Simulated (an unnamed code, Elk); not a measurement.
**NbRu: a sweep of one setting**

```xyz
2
Lattice="3.0000 0.0000 0.0000 0.0000 3.0000 0.0000 0.0000 0.0000 3.3800" Properties=species:S:1:pos:R:3 pbc="T T T"
Nb    0.0000    0.0000    0.0000
Ru    1.5000    1.5000    1.6900
```

Atom numbers follow the list: Nb1, Ru2.

The geometry is COD entry 1538200, unchecked; take it as a test cell.

Spin polarisation is left out, and whether a magnetic state lies lower isn't shown here.

Sphere radii of the base run: Nb 2.36, Ru 2.36 bohr.

These are results of DFT, PBE, all-electron APW+lo, Dirac cores, scalar-relativistic bands (Elk 11.2.3 with local patches), not measurements.

Numerical set-up: a Γ-centred 10×10×9 k mesh, Fermi–Dirac smearing of 0.0272 eV, R·Kmax = 8 on the mean sphere radius, lmax = 10, no spin polarisation; the unnamed code's LAPW agrees with Elk's plain run of this crystal in finding no gap (where the two part, Elk's levels and gaps are left out). One setting is then changed at a time.

```csv
rgkmax,free energy less the base's (meV/atom),Nb1 1s below the Fermi level (eV),charge in the sphere of Nb1 (e),loops,basis size at Γ
8.0 (base),0.0,18796.85,38.606,18,175
10,-49.5,18796.84,38.610,20,305
5.5,2164,18797.23,38.499,19,77
6.5,510,18796.96,38.577,17,117
8.5,-29.1,18796.85,38.608,18,191
```

Wall times with 2 atoms in the input: unnamed code, 33 s, on one thread of Arm Neoverse N1 (where recorded). Some hosts were shared, and the unnamed code was a development build.
